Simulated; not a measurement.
# TlCl (Pm-3m): a series of runs

One crystal, TlCl, is run at these levels: revPBE, BLYP, PBE, BLYP+D3(BJ), BLYP+D4; tasks: relaxation of cell and atoms, single point.

All numbers are computed with an electronic-structure code; they aren't measurements. Logs are shortened: lines on timing, memory, paths and dates and some standing lists are left out, and cuts for length are marked.

## Step 1: The structure

It takes space group Pm-3m (No. 221, cubic). The conventional cell has a = 3.834 Å, b = 3.834 Å, c = 3.834 Å, α = 90.00°, β = 90.00°, γ = 90.00°. Tl (site symmetry m-3m) is surrounded by 8 Cl at 3.32 Å. Cl (site symmetry m-3m) is surrounded by 8 Tl at 3.32 Å.

## Step 2: Relaxation of cell and atoms, revPBE

Contents of input.yaml:

```yaml
crystal:
  lattice:
    - [3.834, 0.0, 0.0]
    - [0.0, 3.834, 0.0]
    - [0.0, 0.0, 3.834]
  atoms:
    - { symbol: Tl, position: [0.0, 0.0, 0.0] }
    - { symbol: Cl, position: [0.5, 0.5, 0.5] }
hamiltonian:
  xc: revpbe
  pseudopotentials: { kind: paw }
kpoints:
  mp_grid: { grid: [7, 7, 7] }
scf:
  occupations: { method: fermi_dirac, width: 0.05 }
output:
  forces: true
  stress: true
relax:
  f_tol: 0.01
  max_steps: 40
  cell: { stress_tol: 0.05 }
```

Potentials or basis: built-in PAW.

Command:

```console
$ dft run input.yaml --threads 2 --pin off --max-ram 5632MiB --backend cpu --events-out ev --progress --plain --runs-dir out
```

The log of the run:

```text
Warning: RAYON_NUM_THREADS=2 ignored (pool sized by the plan → 2); use --threads N
Engine: dft, x86_64-unknown-linux-gnu
Pseudopotentials: kind: paw
Pseudopotential: Tl, paw, valence charge 13, recommended cutoff 420 eV (normal), Tl.paw
Pseudopotential: Cl, paw, valence charge 7, recommended cutoff 420 eV (normal), Cl.paw
Functional definition: revPBE
  parameter kappa = 1.245
  parameter beta = 0.06672455060314922
  exchange = pbe_x(kappa = kappa, mu = beta*pi^2/3)
  correlation = pbe_c(beta = beta)
Crystal: 2 atoms, lattice volume = 56.358 Å³
Basis set: ecut = 420 eV, 1141 PW (Γ), exchange–correlation on 54×54×54 points (8 copies of the dense FFT grid, shifted against one another)
Bands: 14, of which v1, the nominal top of the filled ones, is band 10 counted from 1 (9 counted from 0)
Symmetry: 48 space group operations
Space group: Pm-3m (ITA 221), of the structure as read, at distance tolerance 3.8e-5 Å
k-points: 20 of 343
Non-local potential: Tl, projectors of the file, l = 0: 2, l = 1: 2, l = 2: 2, l = 3: 1
Non-local potential: Cl, projectors of the file, l = 0: 2, l = 1: 2, l = 2: 2
PAW form: soft (Blöchl's): semilocal exchange-correlation on the pseudo side does not see the compensation charge
PAW frozen core: Tl, regenerated for the run's functional, and the local potential with it (the file was generated under x = pbe(κ = 0.804, μ = 0.2195149727645171), c = pbe(β = 0.06672455060314922))
PAW frozen core: Cl, regenerated for the run's functional, and the local potential with it (the file was generated under x = pbe(κ = 0.804, μ = 0.2195149727645171), c = pbe(β = 0.06672455060314922))
PAW one-centre angular grid: Tl, 590 points (default); XC on 64 Gauss nodes
PAW one-centre angular grid: Cl, 110 points (default); XC on 64 Gauss nodes
Initial density: superposition of atomic densities (neutral atoms: chi_scale 0, normalization atom), corrected by the library's trained network
Initial wavefunctions: pseudopotential atomic-orbital guess
Functional: x = revpbe(κ = 1.245, μ = 0.2195149727645171), c = pbe(β = 0.06672455060314922)
SCF iter   1: F=—  HF=-12538.959074 eV  |F-HF|=—  |Δ(HF+E_count)|=         —  Δρ=2.71e-3  dr2=5.61e-3  ethr=1.77e-3  ⟨swp⟩=6.0  Hψ=1549  notcnv=0
preconditioner: auto → none  [insulator: Δε(μ)=2.648 eV  Ē_g=13.568 eV  σ=0.050 eV  W_gap=1.00  n_scr=6 (ndim 8)  ℏωp=22.1 eV  f_vac=0.000  D(μ)=0.00/eV (n_scr^D=0)  ε∞_Penn≈3.7]
SCF iter   2: F=—  HF=-12538.958161 eV  |F-HF|=—  |Δ(HF+E_count)|=   9.12e-4  Δρ=1.67e-3  dr2=2.13e-3  ethr=2.80e-5  ⟨swp⟩=3.0  Hψ=642  notcnv=0
SCF iter   3: F=—  HF=-12538.957505 eV  |F-HF|=—  |Δ(HF+E_count)|=   6.56e-4  Δρ=5.20e-4  dr2=9.55e-5  ethr=1.06e-5  ⟨swp⟩=2.0  Hψ=337  notcnv=0
SCF iter   4: F=—  HF=-12538.957500 eV  |F-HF|=—  |Δ(HF+E_count)|=   4.55e-6  Δρ=1.57e-4  dr2=1.59e-5  ethr=4.78e-7  ⟨swp⟩=2.0  Hψ=480  notcnv=0
SCF iter   5: F=—  HF=-12538.957501 eV  |F-HF|=—  |Δ(HF+E_count)|=   6.29e-7  Δρ=2.25e-5  dr2=4.61e-7  ethr=7.93e-8  ⟨swp⟩=2.6  Hψ=463  notcnv=0
SCF iter   6: F=-12538.957501 eV  HF=-12538.957501 eV  |F-HF|=9.37e-10  |Δ(HF+E_count)|=   2.56e-8  Δρ=1.75e-6  dr2=1.62e-9  ethr=5.00e-10  ⟨swp⟩=4.6  Hψ=972  notcnv=0
SCF 1 converged in 6 iterations: F = -12538.957501 eV  dr2 = 1.62e-9
relax step   1: F+E_penalty+E_count = -12538.95750090 eV  Δ(F+E_penalty+E_count) = +0.000e0 eV  max|allowed force component| = 5.045e-30 eV/Å  Δτ_max = 0.0000 Å  P = +2.929 GPa  Ω = 56.358 Å³  (6 SCF iters, dr2 threshold 1.00e-7 eV, accepted)
Crystal: 2 atoms, lattice volume = 60.372 Å³
Basis set: ecut = 420 eV, 1189 PW (Γ), exchange–correlation on 54×54×54 points (8 copies of the dense FFT grid, shifted against one another)
Initial density: handed on by an earlier stage of this run
Initial wavefunctions: those handed on with the density
iter 1 solved again at ethr=5.92e-5 eV; its pass at ethr=3.10e-3 eV (dr2=1.18e-2 eV) is discarded
SCF iter   1: F=—  HF=-12539.010831 eV  |F-HF|=—  |Δ(HF+E_count)|=         —  Δρ=2.61e-3  dr2=1.15e-2  ethr=5.92e-5  ⟨swp⟩=1.0  Hψ=1998  notcnv=0
preconditioner: auto → Resta (q_TF=auto, 2.269 Å⁻¹)  ε∞=3.6  [insulator: Δε(μ)=2.807 eV  Ē_g=13.342 eV  σ=0.050 eV  W_gap=1.00  n_scr=18 (ndim 8)  ℏωp=21.4 eV  f_vac=0.000  D(μ)=0.00/eV (n_scr^D=0)  ε∞_Penn≈3.6]
SCF iter   2: F=—  HF=-12539.007223 eV  |F-HF|=—  |Δ(HF+E_count)|=   3.61e-3  Δρ=1.12e-3  dr2=1.79e-3  ethr=5.77e-5  ⟨swp⟩=2.0  Hψ=353  notcnv=0
SCF iter   3: F=—  HF=-12539.006597 eV  |F-HF|=—  |Δ(HF+E_count)|=   6.26e-4  Δρ=4.88e-4  dr2=2.14e-4  ethr=8.96e-6  ⟨swp⟩=2.1  Hψ=351  notcnv=0
SCF iter   4: F=—  HF=-12539.006564 eV  |F-HF|=—  |Δ(HF+E_count)|=   3.26e-5  Δρ=7.74e-5  dr2=2.89e-6  ethr=1.07e-6  ⟨swp⟩=2.8  Hψ=475  notcnv=0
SCF iter   5: F=—  HF=-12539.006565 eV  |F-HF|=—  |Δ(HF+E_count)|=   7.15e-7  Δρ=9.82e-6  dr2=6.05e-8  ethr=1.00e-9  ⟨swp⟩=5.0  Hψ=1023  notcnv=0
SCF iter   6: F=-12539.006565 eV  HF=-12539.006565 eV  |F-HF|=9.35e-9  |Δ(HF+E_count)|=   1.47e-7  Δρ=2.82e-6  dr2=4.11e-9  ethr=3.03e-10  ⟨swp⟩=2.0  Hψ=919  notcnv=0
SCF 2 converged in 6 iterations: F = -12539.006565 eV  dr2 = 4.11e-9
relax step   2: F+E_penalty+E_count = -12539.00656515 eV  Δ(F+E_penalty+E_count) = -4.906e-2 eV  max|allowed force component| = 3.451e-31 eV/Å  Δτ_max = 0.0000 Å  P = +1.150 GPa  Ω = 60.372 Å³  energy of the carried Pulay correction = -5.738e-4 eV  (6 SCF iters, dr2 threshold 2.00e-7 eV, accepted)
Crystal: 2 atoms, lattice volume = 63.285 Å³
Basis set: ecut = 420 eV, 1237 PW (Γ), exchange–correlation on 54×54×54 points (8 copies of the dense FFT grid, shifted against one another)
iter 1 solved again at ethr=2.94e-5 eV; its pass at ethr=3.10e-3 eV (dr2=5.87e-3 eV) is discarded
SCF iter   1: F=—  HF=-12539.020511 eV  |F-HF|=—  |Δ(HF+E_count)|=         —  Δρ=1.81e-3  dr2=5.79e-3  ethr=2.94e-5  ⟨swp⟩=1.0  Hψ=1945  notcnv=0
preconditioner: auto → Resta (q_TF=auto, 2.252 Å⁻¹)  ε∞=3.5  [insulator: Δε(μ)=2.848 eV  Ē_g=13.227 eV  σ=0.050 eV  W_gap=1.00  n_scr=18 (ndim 8)  ℏωp=20.9 eV  f_vac=0.000  D(μ)=0.00/eV (n_scr^D=0)  ε∞_Penn≈3.5]
SCF iter   2: F=—  HF=-12539.018703 eV  |F-HF|=—  |Δ(HF+E_count)|=   1.81e-3  Δρ=7.43e-4  dr2=8.34e-4  ethr=2.89e-5  ⟨swp⟩=2.0  Hψ=328  notcnv=0
SCF iter   3: F=—  HF=-12539.018411 eV  |F-HF|=—  |Δ(HF+E_count)|=   2.92e-4  Δρ=3.34e-4  dr2=1.07e-4  ethr=4.17e-6  ⟨swp⟩=2.0  Hψ=350  notcnv=0
SCF iter   4: F=—  HF=-12539.018371 eV  |F-HF|=—  |Δ(HF+E_count)|=   4.04e-5  Δρ=5.29e-5  dr2=1.46e-6  ethr=5.36e-7  ⟨swp⟩=2.6  Hψ=455  notcnv=0
SCF iter   5: F=-12539.018374 eV  HF=-12539.018374 eV  |F-HF|=5.20e-8  |Δ(HF+E_count)|=   3.06e-6  Δρ=9.97e-6  dr2=7.02e-8  ethr=1.00e-9  ⟨swp⟩=4.7  Hψ=985  notcnv=0
SCF 3 converged in 5 iterations: F = -12539.018374 eV  dr2 = 7.02e-8
relax step   3: F+E_penalty+E_count = -12539.01837384 eV  Δ(F+E_penalty+E_count) = -1.181e-2 eV  max|allowed force component| = 1.118e-30 eV/Å  Δτ_max = 0.0000 Å  P = +0.233 GPa  Ω = 63.285 Å³  energy of the carried Pulay correction = -9.521e-4 eV  (5 SCF iters, dr2 threshold 2.00e-7 eV, accepted)
Crystal: 2 atoms, lattice volume = 64.069 Å³
iter 1 solved again at ethr=2.23e-6 eV; its pass at ethr=3.10e-3 eV (dr2=4.46e-4 eV) is discarded
SCF iter   1: F=—  HF=-12539.019068 eV  |F-HF|=—  |Δ(HF+E_count)|=         —  Δρ=4.69e-4  dr2=3.91e-4  ethr=2.23e-6  ⟨swp⟩=2.0  Hψ=1796  notcnv=0
preconditioner: auto → Resta (q_TF=auto, 2.247 Å⁻¹)  ε∞=3.5  [insulator: Δε(μ)=2.821 eV  Ē_g=13.202 eV  σ=0.050 eV  W_gap=1.00  n_scr=18 (ndim 8)  ℏωp=20.7 eV  f_vac=0.000  D(μ)=0.00/eV (n_scr^D=0)  ε∞_Penn≈3.5]
SCF iter   2: F=—  HF=-12539.018943 eV  |F-HF|=—  |Δ(HF+E_count)|=   1.25e-4  Δρ=1.89e-4  dr2=5.49e-5  ethr=1.96e-6  ⟨swp⟩=2.0  Hψ=345  notcnv=0
SCF iter   3: F=—  HF=-12539.018906 eV  |F-HF|=—  |Δ(HF+E_count)|=   3.73e-5  Δρ=8.58e-5  dr2=7.13e-6  ethr=2.75e-7  ⟨swp⟩=2.1  Hψ=358  notcnv=0
SCF iter   4: F=-12539.018905 eV  HF=-12539.018905 eV  |F-HF|=1.82e-7  |Δ(HF+E_count)|=   1.15e-6  Δρ=1.35e-5  dr2=9.02e-8  ethr=6.77e-10  ⟨swp⟩=3.0  Hψ=1120  notcnv=0
SCF 4 converged in 4 iterations: F = -12539.018905 eV  dr2 = 9.02e-8
relax step   4: F+E_penalty+E_count = -12539.01890500 eV  Δ(F+E_penalty+E_count) = -5.312e-4 eV  max|allowed force component| = 1.249e-30 eV/Å  Δτ_max = 0.0000 Å  P = +0.026 GPa  Ω = 64.069 Å³  energy of the carried Pulay correction = -1.049e-3 eV  (4 SCF iters, dr2 threshold 1.35e-7 eV, accepted)
Initial wavefunctions: pseudopotential atomic-orbital guess (no wavefunctions were taken with the density)
iter 1 solved again at ethr=4.81e-6 eV; its pass at ethr=3.10e-3 eV (dr2=9.63e-4 eV) is discarded
SCF iter   1: F=—  HF=-12539.019792 eV  |F-HF|=—  |Δ(HF+E_count)|=         —  Δρ=1.58e-4  dr2=3.08e-6  ethr=4.81e-6  ⟨swp⟩=2.5  Hψ=2185  notcnv=0
eigensolver tolerance schedule: the retry pair's looser diagonalisation over-reported the residual by 311.97 of it (diagonalisation noise at 0.94 of the residual, at the tolerance the schedule requests for it); recorded, not acted on — ethr = c·dr2/N_el stays at c = 1.0e-1
preconditioner: auto → Resta (q_TF=auto, 2.247 Å⁻¹)  ε∞=3.5  [insulator: Δε(μ)=2.806 eV  Ē_g=13.204 eV  σ=0.050 eV  W_gap=1.00  n_scr=18 (ndim 8)  ℏωp=20.7 eV  f_vac=0.000  D(μ)=0.00/eV (n_scr^D=0)  ε∞_Penn≈3.5]
SCF iter   2: F=—  HF=-12539.019801 eV  |F-HF|=—  |Δ(HF+E_count)|=   8.61e-6  Δρ=7.96e-5  dr2=6.78e-7  ethr=1.54e-8  ⟨swp⟩=2.0  Hψ=472  notcnv=0
SCF iter   3: F=—  HF=-12539.019814 eV  |F-HF|=—  |Δ(HF+E_count)|=   1.34e-5  Δρ=1.98e-5  dr2=5.59e-8  ethr=3.39e-9  ⟨swp⟩=2.0  Hψ=461  notcnv=0
SCF iter   4: F=—  HF=-12539.019815 eV  |F-HF|=—  |Δ(HF+E_count)|=   6.41e-7  Δρ=4.18e-6  dr2=4.31e-9  ethr=2.79e-10  ⟨swp⟩=2.6  Hψ=480  notcnv=0
SCF iter   5: F=—  HF=-12539.019815 eV  |F-HF|=—  |Δ(HF+E_count)|=   2.42e-8  Δρ=8.24e-7  dr2=5.65e-10  ethr=2.16e-11  ⟨swp⟩=2.1  Hψ=480  notcnv=0
SCF iter   6: F=-12539.019815 eV  HF=-12539.019815 eV  |F-HF|=1.09e-11  |Δ(HF+E_count)|=   1.50e-9  Δρ=1.63e-7  dr2=1.69e-11  ethr=1.00e-12  ⟨swp⟩=4.5  Hψ=1389  notcnv=0
SCF 5 converged in 6 iterations: F = -12539.019815 eV  dr2 = 1.69e-11
relax step   5: F+E_penalty+E_count = -12539.01981503 eV  Δ(F+E_penalty+E_count) = -9.100e-4 eV  max|allowed force component| = 2.235e-30 eV/Å  Δτ_max = 0.0000 Å  P = +0.019 GPa  Ω = 64.069 Å³  stress off target by 1.93e-2 GPa  SCF on the basis re-selected at this cell (its energy is not comparable with the rows above)  (6 SCF iters)
basis re-selected at this cell: Δ(F+E_penalty+E_count) = -9.100e-4 eV, ΔP = -0.007 GPa vs the last step (what re-selecting the basis moved, of the pressure what is left beyond the Pulay correction that the steps carried, after the strain that the cell walked since its last selection, with what the two solves' SCF thresholds leave and, on support functions, any second-order correction that the steps lacked; it is no measure of the basis error at this ecutwfc). This SCF's stress stands 1.93e-2 GPa from its target on what of the cell is left free (relax.cell.stress_tol is 5.00e-2 GPa) and its largest allowed force component is 2.24e-30 eV/Å (relax.f_tol is 1.00e-2 eV/Å): within both
SCF converged after 6 iterations
Free energy (F): -12539.019815 eV
Harris-Foulkes:  -12539.019815 eV  (|F-HF|=1.09e-11)
Internal energy: -12539.019815 eV  (E = F + TS)
E sigma→0 (E₀):  -12539.019815 eV
Fermi energy:    5.007834 eV
--- Per-component energies (eV) ---
  E_band       = -62.811140
  E_kinetic    = 491.422385
  E_local      = -1285.157319  (includes V_loc(G=0)·N_el)
  E_nonlocal   = 345.688016
  E_hartree    = 456.940290
  E_xc         = -338.708396
  E_vxc        = -263.636746  (∫ρ·V_xc dr)
  E_paw        = -10833.701168  (= ΣΔE_a)
  E_vpaw       = -265.008202  (= ΣTr[D̂ρ^β])
  E_aug_tail   = 0.000121  (compensation charges beyond the density's cutoff)
  E_ewald      = -1375.542475
  E_core_change = 0.038730  (= ΣΔE_core)
  E_smearing   = -0.000000  (= −TS)
  E_closure    = 0.000000  (closes the sum)
  Σ components = -12539.019815   (vs F -12539.019815, Δ=0.00e0)
--- Forces (eV/Å), atoms counted from 1 ---
  atom   1  Tl     0.00000000    -0.00000000    -0.00000000
  atom   2  Cl     0.00000000     0.00000000     0.00000000
  max |Σ_I F_I| component: 1.84e-30 eV/Å
--- Stress (GPa, compression-positive) ---
        0.019323      -0.000000      -0.000000
        0.000000       0.019323       0.000000
       -0.000000       0.000000       0.019323
  P = ⅓ Tr σ = 0.0193 GPa (0.193 kbar)
--- Relaxed structure (4 steps of the walk, 4 accepted, 1 SCFs on fresh bases) ---
  F+E_penalty+E_count = -12539.01981503 eV   max|allowed force component| = 2.235e-30 eV/Å   (the final SCF, on the basis selected at the relaxed cell)
  cell:  # Å, volume = 64.0689 Å³
    - [4.001434783443938, 6.7407548053553255e-34, 6.419766481290786e-34]
    - [6.7407548053553255e-34, 4.001434783443938, -1.2839532962581572e-34]
    - [6.419766481290786e-34, -1.2839532962581572e-34, 4.001434783443938]
  atoms:
    - { symbol: Tl, position: [-3.1395571602628046e-36, 2.0930381068165274e-36, 1.046519053414748e-36] }
    - { symbol: Cl, position: [0.49999999999999994, 0.49999999999999994, 0.49999999999999994] }
```

It took 7.3 s on 2 threads of Intel Xeon at 2.50GHz (Skylake/Cascade Lake), shared host; peak memory 0.34 GiB.

Results:

| Item | Value |
| --- | --- |
| Free energy | -12539.0198 eV |
| Relaxed volume | 32.03 Å³/atom |
| Relaxed cell | a = 4.001 Å, b = 4.001 Å, c = 4.001 Å, α = 90.00°, β = 90.00°, γ = 90.00° |
| Space group after relaxing (to 0.05 Å) | Pm-3m (No. 221) |
| Energy gained by relaxing | 31.2 meV/atom |
| Ionic steps | 5 |
| Pressure after relaxing | 0.0 GPa |
| Band gap on the k mesh | 2.81 eV |

Step by step:
```
step  energy change (eV)  largest force (eV/Å)  volume (Å³)
   1              0.0000                0.0000        56.36
   2             -0.0491                0.0000        60.37
   3             -0.0609                0.0000        63.29
   4             -0.0614                0.0000        64.07
   5             -0.0623                0.0000        64.07
```

Final structure:
```yaml
crystal:
  lattice:
    - [4.00143, 0.00000, 0.00000]
    - [0.00000, 4.00143, 0.00000]
    - [0.00000, 0.00000, 4.00143]
  atoms:
    - { symbol: Tl, position: [0.00000, 0.00000, 0.00000] }
    - { symbol: Cl, position: [0.50000, 0.50000, 0.50000] }
```

Caveat: odd divisions of the mesh miss points on the zone boundary, where band edges often lie, so the gap on the mesh can be too wide; the plane-wave basis is chosen anew once the cell has moved, so the energies of steps on either side of that aren't comparable; spin-orbit coupling is left out, which as a rule narrows the gap of such compounds by several tenths of an eV; the volume moved by +14 % from the deposited cell, more than functionals usually miss; the PAW data sets come from PBE, with cores solved anew for the run's functional, which leaves a small shift of forces and pressure.

(Part 1 of 3 ends here.)
